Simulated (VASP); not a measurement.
## HfS: single point with PBEsol

HfS:

```
CELL_PARAMETERS angstrom
3.38520 0.00000 0.00000
-1.69260 2.93167 0.00000
0.00000 0.00000 3.42924
ATOMIC_POSITIONS crystal
Hf 0.05549 0.02420 0.00612
S 0.72215 0.35750 0.50599
```

The cell comes from a database or a generator and needn't be the stable form of this composition.

The cell isn't the ideal one: atoms shaken by about 0.25 Å, then relaxed in the fixed cell.

```
Program             : VASP 6.6.1
Task                : single point
Functional          : PBEsol
Potentials or basis : VASP PAW PBE potentials, release 64 (Hf_pv, S)
Cutoff              : 520 eV
k mesh              : 8 × 8 × 7
Occupations         : fermi-dirac, width 0.05 eV
Spin                : no spin polarisation
```

* Pressure: -4.0 GPa
* Largest force: 0.004 eV/Å
* Band gap on the k mesh: none (metal or under the smearing width)

Forces in eV/Å, atoms in the order of the input:
```
Hf   0.000 -0.001 -0.004
S    0.000  0.001  0.004
```

Stress tensor (GPa, compression positive):
```
-3.71  0.00  0.00
 0.00 -3.72  0.00
 0.00  0.00 -4.48
```

Levels at points of the mesh, in eV from the Fermi level:
| k point | band 6 | band 7 | band 8 | band 9 | band 10 | band 11 |
| --- | --- | --- | --- | --- | --- | --- |
| (0.00, 0.00, 0.00) | -4.04 | -3.84 | -3.18 | 1.49 | 2.52 | 2.52 |
| (0.50, 0.00, 0.00) | -5.10 | -3.77 | -2.60 | 1.48 | 3.43 | 3.52 |
| (0.00, 0.50, 0.00) | -5.10 | -3.77 | -2.60 | 1.48 | 3.43 | 3.52 |
| (0.50, 0.50, 0.00) | -5.10 | -3.77 | -2.60 | 1.48 | 3.43 | 3.52 |

Run time: 2.2 min on 1 thread of Intel(R) Xeon(R) Platinum 8259CL CPU @ 2.50GHz (Skylake/Cascade Lake), with other jobs on the host, peak memory 0.24 GiB.

Caveat: the PAW data sets were made with another functional, which shifts forces and pressure a little. The run has no spin-orbit coupling, so splittings on Hf are missing.
